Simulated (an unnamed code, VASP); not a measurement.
# Cross-check of CaHCl between VASP and the unnamed code

Aim: how closely do two programs agree when they are given the same cell, functional and k mesh? The cell is taken from a series of runs on this material, whose earlier steps may have relaxed, scaled, displaced or heated it; both programs get it as it stands.

Program: the unnamed code. Level of theory: plane waves, with VASP 6.6.1 beside it; HSE06 with D3(BJ). Results are calculated unless marked as measured.

### 1. The starting structure

The structure is tetragonal, space group P4/nmm (No. 129). Conventional cell: a = 3.851 Å, b = 3.851 Å, c = 6.411 Å, α = 90.00°, β = 90.00°, γ = 90.00°. Ca has 4 H at 2.34 Å and 5 Cl at 2.72 to 2.92 Å nearest. Nearest to H lie 4 Ca at 2.34 Å. Nearest to Cl lie 5 Ca at 2.72 to 2.92 Å. Farther neighbours and most contacts between anions are not listed.

Structure file:

```
Ca H Cl
1.0
     3.85100    0.00000    0.00000
     0.00000    3.85100    0.00000
     0.00000    0.00000    6.41100
Ca H Cl
2 2 2
Direct
  0.00000 0.50000 0.24153
  0.50000 0.00000 0.82866
  0.00000 0.00000 0.03510
  0.50000 0.50000 0.03510
  0.00000 0.50000 0.66541
  0.50000 0.00000 0.40479
```

### 2. VASP: single point, HSE06 with D3(BJ)

With cell and atoms fixed, the geometry can't cause a difference; cores, projectors, grids and the points listed under the comparison can.

Lines of VASP's logs that name or quote its potential files are left out.

The run reads the wave functions of an earlier VASP run, which isn't shown here.

Input file INCAR:

```
SYSTEM = CaHCl
PREC = Accurate
ENCUT = 400
EDIFF = 1E-06
NELM = 100
ISMEAR = 0
SIGMA = 0.01
LREAL = .FALSE.
ALGO = Normal
LHFCALC = .TRUE.
AEXX = 0.25
GGA = PE
HFSCREEN = 0.208
IVDW = 12
VDW_S6 = 1
VDW_S8 = 2.31
VDW_A1 = 0.383
VDW_A2 = 5.685
LASPH = .TRUE.
NBANDS = 24
PRECFOCK = Fast
LORBIT = 11
LWAVE = .FALSE.
LCHARG = .FALSE.
KPAR = 4
NCORE = 2
ISIF = 2
```

Input file POSCAR:

```
CaHCl
1.0
    3.8510000000      0.0000000000      0.0000000000
    0.0000000000      3.8510000000      0.0000000000
    0.0000000000      0.0000000000      6.4110000000
Ca H Cl
2 2 2
Direct
    0.0000000000      0.5000000000      0.2415325233
    0.5000000000      0.0000000000      0.8286593344
    0.0000000000      0.0000000000      0.0350959289
    0.5000000000      0.5000000000      0.0350959289
    0.0000000000      0.5000000000      0.6654060687
    0.5000000000      0.0000000000      0.4047857890
```

Input file KPOINTS:

```
Automatic mesh
0
Gamma
4 4 2
0 0 0
```

Potentials, in the order of the species: Ca_sv, H and Cl (PBE family, release 64).

Run with:

```console
$ mpirun -np 8 vasp_std
```

Numbers of over 12 decimals in the logs are rounded to 6 here.

The program printed:

```text
[banner, memory and clock lines left out]
running    8 mpi-ranks, on    1 nodes
 distrk:  each k-point on    2 cores,    4 groups
 distr:  one band on    2 cores,    1 groups

 POSCAR found type information on POSCAR CaH Cl
 POSCAR found :  3 types and       6 ions
 LDA part: xc-table for (Slater+PW92), standard interpolation
 found WAVECAR, reading the header
 POSCAR, INCAR and KPOINTS ok, starting setup
 FFT: planning ... GRIDC
 FFT: planning ... GRID_SOFT
 FFT: planning ... GRID
 reading WAVECAR
 the WAVECAR file was read successfully
 initial charge from wavefunction
 entering main loop
       N       E                     dE             d eps       ncg     rms          rms(c)
DAV:   1    -0.261059252319E+02   -0.26106E+02   -0.77708E-01   656   0.494E+00    0.838E-01
DAV:   2    -0.261136068824E+02   -0.76817E-02   -0.36879E-02   808   0.130E+00    0.468E-01
DAV:   3    -0.261105645216E+02    0.30424E-02   -0.35478E-03   760   0.489E-01    0.288E-01
DAV:   4    -0.261097857595E+02    0.77876E-03   -0.18659E-03   824   0.268E-01    0.182E-01
DAV:   5    -0.261096385531E+02    0.14721E-03   -0.53381E-04  1024   0.111E-01    0.112E-01
DAV:   6    -0.261095915930E+02    0.46960E-04   -0.79682E-05   952   0.434E-02    0.634E-02
DAV:   7    -0.261095739973E+02    0.17596E-04   -0.16387E-05   744   0.223E-02    0.359E-02
DAV:   8    -0.261095680113E+02    0.59860E-05   -0.47009E-06   656   0.147E-02    0.206E-02
DAV:   9    -0.261095661357E+02    0.18756E-05   -0.13658E-06   504   0.927E-03    0.121E-02
DAV:  10    -0.261095656778E+02    0.45792E-06   -0.81819E-07   520   0.635E-03
   1 F= -.27778899E+02 E0= -.27778899E+02  d E =-.222585E-20
```

OUTCAR, selected parts (step 2):

```text
ion  position               nearest neighbor table
   1  0.000  0.500  0.242-   5 2.72   6 2.92   6 2.92   6 2.92   6 2.92
   2  0.500  0.000  0.829-   6 2.72   5 2.92   5 2.92   5 2.92   5 2.92
   3  0.000  0.000  0.035-
   4  0.500  0.500  0.035-
   5  0.000  0.500  0.665-   1 2.72   2 2.92   2 2.92   2 2.92   2 2.92
   6  0.500  0.000  0.405-   2 2.72   1 2.92   1 2.92   1 2.92   1 2.92

  LATTYP: Found a simple tetragonal cell.
 ALAT       =     3.8510000000
 C/A-ratio  =     1.6647623994

 Subroutine GETGRP returns: Found 16 space group operations
 (whereof  4 operations were pure point group operations)

The static configuration has the point symmetry C_2v.
 The point group associated with its full space group is D_4h.

 Found     12 irreducible k-points:

   k-points           NKPTS =     12   k-points in BZ     NKDIM =     32   number of bands    NBANDS=     24

   dimension x,y,z NGX =    28 NGY =   28 NGZ =   42
   dimension x,y,z NGXF=    56 NGYF=   56 NGZF=   84

   ENCUT  =  400.0 eV  29.40 Ry    5.42 a.u.   6.28  6.28 10.45*2*pi/ulx,y,z

   NELECT =      36.0000    total number of electrons

 k-points in reciprocal lattice and weights: Automatic mesh
   0.00000000  0.00000000  0.00000000       0.031
   0.25000000  0.00000000  0.00000000       0.125
   0.50000000  0.00000000  0.00000000       0.062
   0.25000000  0.25000000  0.00000000       0.125
   0.50000000  0.25000000  0.00000000       0.125
   0.50000000  0.50000000  0.00000000       0.031
   0.00000000  0.00000000  0.50000000       0.031
   0.25000000  0.00000000  0.50000000       0.125
   0.50000000  0.00000000  0.50000000       0.062
   0.25000000  0.25000000  0.50000000       0.125
   0.50000000  0.25000000  0.50000000       0.125
   0.50000000  0.50000000  0.50000000       0.031

  exchange ACFDT corr.  =         0.00000000  see jH, gK, PRB 81, 115126

 average (electrostatic) potential at core
       1 -40.4622       2 -40.4623       3 -26.5711       4 -26.5711       5 -88.3602
       6 -88.3602

 E-fermi :   1.8022

 k-point     1 :       0.0000    0.0000    0.0000
  band No.  band energies     occupation
    ...
     14      -1.1036      2.00000
     15      -0.1592      2.00000
     16       0.0675      2.00000
     17       0.0675      2.00000
     18       1.6864      2.00000
     19       7.3112      0.00000
     20       7.8184      0.00000
     21       8.4255      0.00000
     22       8.4255      0.00000
     23       8.7103      0.00000
    ...

 k-point     2 :       0.2500    0.0000    0.0000
  band No.  band energies     occupation
    ...
     14      -1.4478      2.00000
     15      -0.6126      2.00000
     16      -0.2809      2.00000
     17       0.7373      2.00000
     18       1.4412      2.00000
     19       7.5588      0.00000
     20       7.9155      0.00000
     21       8.0101      0.00000
     22       8.0882      0.00000
     23       9.2522      0.00000
    ...

 k-point     3 :       0.5000    0.0000    0.0000
  band No.  band energies     occupation
    ...
     14      -1.2491      2.00000
     15      -0.9437      2.00000
     16      -0.9437      2.00000
     17       1.0676      2.00000
     18       1.0676      2.00000
     19       8.1488      0.00000
     20       8.1488      0.00000
     21       8.4180      0.00000
     22       8.4180      0.00000
     23       8.7783      0.00000
    ...

 Edisp (eV)   -1.66933

  Total      -0.34029    -0.34029     1.77252    -0.00000     0.00000     0.00000
  in kB      -5.73435    -5.73435    29.86962    -0.00000     0.00000     0.00000
  external pressure =        6.13 kB  Pullay stress =        0.00 kB

  energy-cutoff  :      400.00
  volume of cell :       95.08
      direct lattice vectors                 reciprocal lattice vectors
     3.851000000  0.000000000  0.000000000     0.259672812  0.000000000  0.000000000
     0.000000000  3.851000000  0.000000000     0.000000000  0.259672812  0.000000000
     0.000000000  0.000000000  6.411000000     0.000000000  0.000000000  0.155981906

 POSITION                                       TOTAL-FORCE (eV/Angst)
 -----------------------------------------------------------------------------------
      0.00000      1.92550      1.54847         0.000000     -0.000000     -0.563996
      1.92550      0.00000      5.31253        -0.000000     -0.000000      0.563996
      0.00000      0.00000      0.22500         0.000000      0.000000      0.000000
      1.92550      1.92550      0.22500         0.000000      0.000000      0.000000
      0.00000      1.92550      4.26592         0.000000      0.000000      0.828173
      1.92550      0.00000      2.59508        -0.000000      0.000000     -0.828173
 -----------------------------------------------------------------------------------
    total drift:                                0.000008     -0.000005      0.000664

  FREE ENERGIE OF THE ION-ELECTRON SYSTEM (eV)
  ---------------------------------------------------
  free  energy   TOTEN  =       -27.7788991391 eV

  energy  without entropy=      -27.7788991391  energy(sigma->0) =      -27.77889914

 total charge
# of ion       s       p       d       tot
------------------------------------------
    1        2.023   5.859   0.205   8.088
    2        2.023   5.859   0.205   8.088
    3        0.555   0.001   0.000   0.556
    4        0.555   0.001   0.000   0.556
    5        1.589   3.618   0.000   5.208
    6        1.589   3.618   0.000   5.208
--------------------------------------------------
tot          8.336  18.957   0.410  27.703

[... 3 further parts left out ...]
```

The k-mesh is coarse for exact exchange; levels may shift by about 0.1 eV on a finer one.

### 3. The unnamed code: single point, HSE06 with D3(BJ)

The unnamed code runs on its default PAW (the set named soft_2) files.

The same cell, functional and mesh now go to the unnamed code.

Input file input.yaml:

```yaml
crystal:
  lattice:
    - [3.851, 0.0, 0.0]
    - [0.0, 3.851, 0.0]
    - [0.0, 0.0, 6.411]
  atoms:
    - { symbol: Ca, position: [1.0, 0.5, 0.2415325233] }
    - { symbol: Ca, position: [0.5, 1.0, 0.8286593344] }
    - { symbol: H, position: [0.0, 0.0, 0.0350959289] }
    - { symbol: H, position: [0.5, 0.5, 0.0350959289] }
    - { symbol: Cl, position: [0.0, 0.5, 0.6654060687] }
    - { symbol: Cl, position: [0.5, 0.0, 0.404785789] }
kpoints:
  mp_grid: { grid: [4, 4, 2] }
hamiltonian:
  xc: hse06
  dispersion: d3bj
scf:
  occupations: { method: fixed }
  n_extra_bands: 6
  lower_state_search: "off"
  convergence: { dr2_threshold: 1.0e-09 }
output:
  eigenvalues: true
basis:
  ecutwfc: 650
```

Run with:

```console
$ dft run input.yaml --threads 24 --pin off --max-ram 44236MiB --backend cpu --events-out ev --progress --plain --runs-dir out
```

The program printed:

```text
scf.n_extra_bands = 6 over 18 filled bands (N_el = 36.0): the run solves 24 bands
Engine: dft, x86_64-unknown-linux-gnu
Pseudopotentials: kind: paw
Pseudopotential: Ca, paw, valence charge 10, recommended cutoff 420 eV (normal), Ca.paw
Pseudopotential: H, paw, valence charge 1, recommended cutoff 420 eV (normal), H.paw
Pseudopotential: Cl, paw, valence charge 7, recommended cutoff 420 eV (normal), Cl.paw
Functional definition: HSE06
  parameter a = 0.25
  parameter omega = 0.11/bohr
  exchange = pbe_x - a*pbe_x_sr(omega) + a*exact_x_sr(omega)
  correlation = pbe_c
davidson cushion auto → on  (no smearing: the cushion is to keep the highest requested band from converging to the state above it; pin scf.eigensolver.cushion to override)
Crystal: 6 atoms, lattice volume = 95.076 Å³
Basis set: ecut = 650 eV, 3559 PW (Γ)
Bands: 24, of which v1, the nominal top of the filled ones, is band 18 counted from 1 (17 counted from 0)
Symmetry: 16 space group operations
Space group: P4/nmm (ITA 129), of the structure as read, at distance tolerance 4.6e-5 Å
k-points: 12 of 32
Non-local potential: Ca, projectors of the file, l = 0: 3, l = 1: 2, l = 2: 2
Non-local potential: H, projectors of the file, l = 0: 2, l = 1: 1
Non-local potential: Cl, projectors of the file, l = 0: 2, l = 1: 2, l = 2: 2
PAW form: soft (Blöchl's): semilocal exchange-correlation on the pseudo side does not see the compensation charge
PAW frozen core: Ca, regenerated for the run's functional, and the local potential with it (the file was generated under x = pbe(κ = 0.804, μ = 0.219515), c = pbe(β = 0.066725))
PAW frozen core: Cl, regenerated for the run's functional, and the local potential with it (the file was generated under x = pbe(κ = 0.804, μ = 0.219515), c = pbe(β = 0.066725))
PAW one-centre angular grid: Ca, 110 points (default); XC on 64 Gauss nodes
PAW one-centre angular grid: H, 110 points (default); XC on 64 Gauss nodes
PAW one-centre angular grid: Cl, 110 points (default); XC on 64 Gauss nodes
Initial density: superposition of atomic densities (neutral atoms: chi_scale 0, normalization atom), corrected by the library's trained network
Initial wavefunctions: pseudopotential atomic-orbital guess
Functional: x = pbe(κ = 0.804, μ = 0.219515), c = pbe(β = 0.066725), warm-up for x = pbe(κ = 0.804, μ = 0.219515) + 0.25 (exact − pbe) at short range (hse, ω = 0.207870 Å⁻¹), c = pbe(β = 0.066725); HSE06 as pw.x's `hse` composes it (authors' and Libxc's form: `xc: wpbeh`)
SCF iter   1: F=—  HF=-5834.931906 eV  |F-HF|=—  |Δ(HF+E_count)|=         —  Δρ=1.15e-3  dr2=6.99e-4  ethr=1.77e-3  ⟨swp⟩=12.5  Hψ=1685  notcnv=0  reapply=1
preconditioner: auto → none  [insulator: Δε(μ)=3.631 eV  Ē_g=16.068 eV  n_scr=20 (ndim 8)  ℏωp=21.5 eV  f_vac=0.000]
SCF iter   2: F=—  HF=-5834.933150 eV  |F-HF|=—  |Δ(HF+E_count)|=   1.24e-3  Δρ=5.44e-4  dr2=1.18e-4  ethr=1.94e-6  ⟨swp⟩=7.2  Hψ=1166  notcnv=0  defer=2
SCF iter   3: F=-5834.933391 eV  HF=-5834.933335 eV  |F-HF|=5.59e-5  |Δ(HF+E_count)|=   1.85e-4  Δρ=2.52e-4  dr2=2.74e-5  ethr=3.27e-7  ⟨swp⟩=4.7  Hψ=851  notcnv=0
SCF 1 stopped early in 3 iterations: F = -5834.933391 eV  dr2 = 2.74e-5
  greatest PAW one-centre occupation: 0.995 electrons in one spin orbital (limit 2), on the Ca atom at site 1 (counted from 0), in its partial waves of l = 0
Initial density: handed on by an earlier stage of this run
Initial wavefunctions: those handed on with the density
Functional: x = pbe(κ = 0.804, μ = 0.219515) + 0.25 (exact − pbe) at short range (hse, ω = 0.207870 Å⁻¹), c = pbe(β = 0.066725); HSE06 as pw.x's `hse` composes it (authors' and Libxc's form: `xc: wpbeh`)
Exchange kernel: α = 0.2500, screened, ω = 0.2079 Å⁻¹, Wigner–Seitz truncation, v(0) = 1019.7624 eV·Å³, q-mesh 4×4×2, nearest image of the exchange supercell L = 12.82 Å, pair-density grid 36×36×54, without the augmentation charges, whose exchange is taken in its separable form by FFT convolution over the k-point mesh (the finest that the files' search goes to), smooth part of the exact exchange by density-matrix convolution
Frozen-core exchange: fock
SCF iter   1: F=—  HF=-5838.326094 eV  |F-HF|=—  |Δ(HF+E_count)|=         —  Δρ=3.86e-3  dr2=2.07e-2  ethr=7.62e-7  ⟨swp⟩=9.2  Hψ=1799  notcnv=0
preconditioner: auto → none  [insulator: Δε(μ)=4.749 eV  Ē_g=18.433 eV  n_scr=20 (ndim 8)  ℏωp=21.5 eV  f_vac=0.000]
SCF iter   2: F=—  HF=-5838.317013 eV  |F-HF|=—  |Δ(HF+E_count)|=   9.08e-3  Δρ=1.65e-3  dr2=2.48e-3  ethr=7.62e-7  ⟨swp⟩=6.6  Hψ=1318  notcnv=0  defer=6
SCF iter   3: F=—  HF=-5838.328264 eV  |F-HF|=—  |Δ(HF+E_count)|=   1.13e-2  Δρ=8.39e-4  dr2=8.61e-4  ethr=7.62e-7  ⟨swp⟩=5.3  Hψ=1184  notcnv=0
iter 4 solved again at ethr=6.56e-8 eV; its pass at ethr=7.62e-7 eV (dr2=2.36e-5 eV) is discarded
SCF iter   4: F=—  HF=-5838.327919 eV  |F-HF|=—  |Δ(HF+E_count)|=   3.44e-4  Δρ=1.98e-4  dr2=4.16e-5  ethr=6.56e-8  ⟨swp⟩=2.5  Hψ=1605  notcnv=0
SCF iter   5: F=—  HF=-5838.328173 eV  |F-HF|=—  |Δ(HF+E_count)|=   2.54e-4  Δρ=1.08e-4  dr2=1.62e-5  ethr=6.56e-8  ⟨swp⟩=5.4  Hψ=1062  notcnv=0
SCF iter   6: F=-5838.328166 eV  HF=-5838.328167 eV  |F-HF|=2.93e-7  |Δ(HF+E_count)|=   6.40e-6  Δρ=1.79e-5  dr2=6.53e-7  ethr=4.42e-8  ⟨swp⟩=4.0  Hψ=844  notcnv=0
SCF 2 stopped early in 6 iterations: F = -5838.328166 eV  dr2 = 6.53e-7
  greatest PAW one-centre occupation: 0.996 electrons in one spin orbital (limit 2), on the Ca atom at site 1 (counted from 0), in its partial waves of l = 0
hybrid outer 1: dexx = +1.384e-2 eV, tail = 1.08e-5 eV
Exchange kernel: α = 0.2500, screened, ω = 0.2079 Å⁻¹, Wigner–Seitz truncation, v(0) = 1019.7624 eV·Å³, q-mesh 4×4×2, nearest image of the exchange supercell L = 12.82 Å, pair-density grid 36×36×54, without the augmentation charges, whose exchange is taken in its separable form by FFT convolution over the k-point mesh (the finest that the files' search goes to), smooth part of the exact exchange by density-matrix convolution
Frozen-core exchange: fock
SCF iter   1: F=—  HF=-5838.328135 eV  |F-HF|=—  |Δ(HF+E_count)|=         —  Δρ=3.26e-5  dr2=6.46e-7  ethr=1.51e-7  ⟨swp⟩=5.3  Hψ=840  notcnv=0
preconditioner: auto → none  [insulator: Δε(μ)=4.723 eV  Ē_g=12.351 eV  n_scr=20 (ndim 8)  ℏωp=17.0 eV  f_vac=0.000]
iter 2 solved again at ethr=1.08e-10 eV; its pass at ethr=1.63e-9 eV (dr2=3.89e-8 eV) is discarded
SCF iter   2: F=—  HF=-5838.328134 eV  |F-HF|=—  |Δ(HF+E_count)|=   2.18e-7  Δρ=1.45e-5  dr2=6.07e-8  ethr=1.08e-10  ⟨swp⟩=2.8  Hψ=1543  notcnv=0  defer=1
SCF iter   3: F=—  HF=-5838.328135 eV  |F-HF|=—  |Δ(HF+E_count)|=   2.36e-7  Δρ=5.55e-6  dr2=2.55e-8  ethr=1.08e-10  ⟨swp⟩=6.4  Hψ=973  notcnv=0  defer=14
SCF iter   4: F=-5838.328135 eV  HF=-5838.328135 eV  |F-HF|=2.43e-10  |Δ(HF+E_count)|=   1.00e-8  Δρ=4.80e-7  dr2=7.73e-10  ethr=6.89e-11  ⟨swp⟩=4.3  Hψ=838  notcnv=0
SCF 3 converged in 4 iterations: F = -5838.328135 eV  dr2 = 7.73e-10
hybrid outer 2: dexx = +3.384e-7 eV, tail = 4.52e-9 eV, Δε = 7.98e-4 eV (about 1.69e-5 eV left of the loop's levels)
the search or the solves at the SCF's close seem to have found levels that the self-consistency loop had missed (the run counts 2). By its estimate they hold under 1e-12 electrons; where the run keeps them, the occupations were computed again with them
hybrid SCF converged: 2 outer / 10 inner (+3 warm-up), last move |dexx| = 3.38e-7 eV, tail = 4.52e-9 eV
Stability not checked: this state was not tested for a lower state beside it, because the functional holds exact exchange (a hybrid, or Hartree-Fock), whose exchange loop this test does not read (fock_operator; see scf.lower_state_search)
Free energy (F): -5838.328135 eV
Frozen-core exchange: fock
Harris-Foulkes:  -5838.328135 eV  (|F-HF|=2.42e-10)
Internal energy: -5838.328135 eV  (E = F + TS)
E sigma→0 (E₀):  -5838.328135 eV
Fermi energy:    5.053022 eV
--- Per-component energies (eV) ---
  E_band       = -348.972663
  E_kinetic    = 910.683498
  E_local      = -1772.664808  (includes V_loc(G=0)·N_el)
  E_nonlocal   = 185.549707
  E_hartree    = 564.510459
  E_xc         = -409.262515
  E_vxc        = -489.097669  (∫ρ·V_xc dr)
  E_exx        = -92.007319  (= α·E_x^exact, valence–valence)
  E_paw        = -3049.249019  (= ΣΔE_a)
  E_vpaw       = -128.449620  (= ΣTr[D̂ρ^β])
  E_aug_tail   = 0.000005  (compensation charges beyond the density's cutoff)
  E_ewald      = -2173.691708
  E_disp       = -1.669682  (pairwise vdW)
  E_core_change = -0.526751  (= ΣΔE_core)
  E_smearing   = -0.000000  (= −TS)
  E_closure    = 0.000000  (closes the sum)
  Σ components = -5838.328135   (vs F -5838.328135, Δ=1.82e-12)
--- Band table (eV; the first three rows and the last of 12) ---
  k-point 0: bands = [... 14 lower, 3.1565, 3.3832, 3.3832, 5.0001, 10.6184, 11.1241, 11.7273, 11.7273, ... 2 higher]
  k-point 1: bands = [... 14 lower, 3.3858, 3.3858, 4.2477, 5.0530, 9.7754, 10.9481, 11.8784, 11.8784, ... 2 higher]
  k-point 2: bands = [... 14 lower, 2.7015, 3.0356, 4.0512, 4.7534, 10.8639, 11.2204, 11.3160, 11.3897, ... 2 higher]
  k-point 11: bands = [... 14 lower, 2.4929, 2.4929, 4.2416, 4.2416, 11.7341, 11.7341, 13.5174, 13.5174, ... 2 higher]
```

Elapsed: 3.7 s, on 24 threads of Intel Xeon 6975P-C (Granite Rapids), shared host; peak memory 2.6 GiB.

The column dr2 measures how far the density is from self-consistency, as an energy; F and HF (Harris–Foulkes) agree once it is small.

### 4. Differences

Known differences besides the potentials themselves: exact exchange at q = 0 is treated differently, which shows on coarse meshes; VASP keeps PBE cores, the unnamed code makes them for the functional; fixed occupations in the unnamed code, narrow Gaussian smearing in VASP; the cutoff is 650 eV in the unnamed code and 400 eV in VASP; VASP takes a coarser grid for exact exchange (PRECFOCK = Fast). Total energies have different zeros and are not compared.

Compared:

```csv
quantity,unnamed code,VASP,difference
gap on the k mesh (eV),4.722,4.725,-0.003
```

A gap on the mesh is an upper bound, since the band edges may lie between its points.

### 5. Outcome

```yaml
difference_in_gap_on_the_k_mesh_single_point_hse06_with_d3_bj: -0.0027 eV
```

**Reading.** The difference in gap on the k mesh is -0.0027 eV (single point, HSE06 with D3(BJ)), within the 0.08 eV picked in this series as the mark of a large difference. Such differences can come from data sets, numerical settings and the points named under the comparisons, not from the functional's error against experiment.

[Lines on the potential files, build, host, timing and source positions are cut from VASP's logs without a mark.]

[Logs are printed without paths, hosts, clocks, repeated set-up lines and the standing remarks that a program may print on its own settings, such as how far it seeks lower states.]

[Hosts, paths, dates, database ids (printed as entryN), source tags and the programs' standing remarks are cut or masked in the printed files.]

[VASP runs that did not converge can be left out without a line of their own.]
